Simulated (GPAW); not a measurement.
Runs of GPAW 26.7.0 on LiF (Griceite). It takes space group Fm-3m (No. 225, cubic). The conventional cell has a = 4.028 Å, b = 4.028 Å, c = 4.028 Å, α = 90.00°, β = 90.00°, γ = 90.00°. F (site symmetry m-3m) is surrounded by 6 Li at 2.01 Å. Around Li (site symmetry m-3m) lie 6 F at 2.01 Å. 

```csv
task,level,potentials or basis,cell,k mesh,cutoff (eV),smearing,optimizer,fmax,max steps,convergence,band path,mesh quality,gap on the mesh (eV),pressure (GPa),relaxed volume (Å³/atom)
single point,TB-mBJ,"GPAW PAW data sets for LDA (gpaw-data 1.2.1), pw",as given,11 × 11 × 11,800,fermi-dirac 0.05 eV,-,-,-,-,-,not flagged,11.81,-,-
relaxation of cell and atoms,PBEsol+D3(BJ)+ATM,"PAW data sets generated in the run's folder for this functional, pw",relaxed,11 × 11 × 11,800,fermi-dirac 0.05 eV,BFGS,0.02 eV/Å,60,density=1e-05 forces=0.0001,-,not flagged,9.52,0.4,7.62
band structure,LDA,"PAW data sets generated in the run's folder for this functional, pw",as given,11 × 11 × 11,800,fermi-dirac 0.05 eV,-,-,-,-,"GXWKGLUWLK,UX",not flagged,8.82,(b),-
band structure,r2SCAN,"GPAW PAW data sets (gpaw-data 1.2.1), pw",as given,11 × 11 × 11,800,fermi-dirac 0.05 eV,-,-,-,-,"GXWKGLUWLK,UX",not flagged,10.04,-1.9,-
relaxation of cell and atoms,PBEsol+D3,"PAW data sets generated in the run's folder for this functional, pw",relaxed,11 × 11 × 11,800,fermi-dirac 0.05 eV,BFGS,0.02 eV/Å,60,density=1e-05 forces=0.0001,-,not flagged,(c),0.0,7.59
dielectric tensor,LDA,"the program's PAW data sets (release 1.2.1) made for this functional, pw",as given,9 × 9 × 9,600,fermi-dirac 0.001 eV,-,-,-,-,-,not flagged,8.80,-,-
band structure,PBEint,"PAW data sets generated in the run's folder for this functional, pw",as given,11 × 11 × 11,800,fermi-dirac 0.05 eV,-,-,-,-,"GXWKGLUWLK,UX",not flagged,8.98,-0.1,-
band structure,WC,"PAW data sets generated in the run's folder for this functional, pw",as given,11 × 11 × 11,800,fermi-dirac 0.05 eV,-,-,-,-,"GXWKGLUWLK,UX",not flagged,8.91,-2.1,-
single point,RPBE,"the program's PAW data sets (release 1.2.1) made for this functional, pw",as given,11 × 11 × 11,800,gaussian 0.1 eV,-,-,-,-,-,not flagged,9.33,6.2,-
single point,PBE,"GPAW PAW data sets (gpaw-data 1.2.1), pw",as given,11 × 11 × 11,800,gaussian 0.05 eV,-,-,-,-,-,not flagged,(a),2.0,-
relaxation of cell and atoms,PBEsol+D4,"PAW data sets generated in the run's folder for this functional, pw",relaxed,11 × 11 × 11,800,fermi-dirac 0.05 eV,BFGS,0.02 eV/Å,60,density=1e-05 forces=0.0001,-,not flagged,9.29,0.2,7.81
```

Alike in all rows: no spin polarisation.

Task: Estimate the missing entries.

Result: (a) 9.07; (b) -8.0; (c) 9.55.

Caveats: the data sets keep Ga 3d, Li 1s and Be 1s frozen, and some such compounds lay over 1.5 % in volume off other programs (some runs); an odd mesh through Γ misses points on the zone boundary, where band edges often lie (some runs); the real-space grid changes only in steps as the cell moves (some runs); the PAW data sets were made with another functional, which shifts forces and pressure a little (some runs); a model potential gives levels but no total energy (some runs); the long-wavelength limit can be off by a per cent or two (some runs).

Not every run made on this cell is shown here.

Timing: 11 timed runs behind this (inputs of 2 atoms) took 9.9 s to 4.7 min of wall time each (median 19 s), on one thread of various AMD EPYC, Arm Neoverse and Intel Xeon processors. For example: PBE single point, 9.9 s; RPBE single point, 11 s; PBEint band structure, 13 s; WC band structure, 19 s; r2SCAN band structure, 29 s; PBEsol+D4 cell relaxation, 68 s. Each time covers all that its run computed. The hosts were shared, so the times are rough.
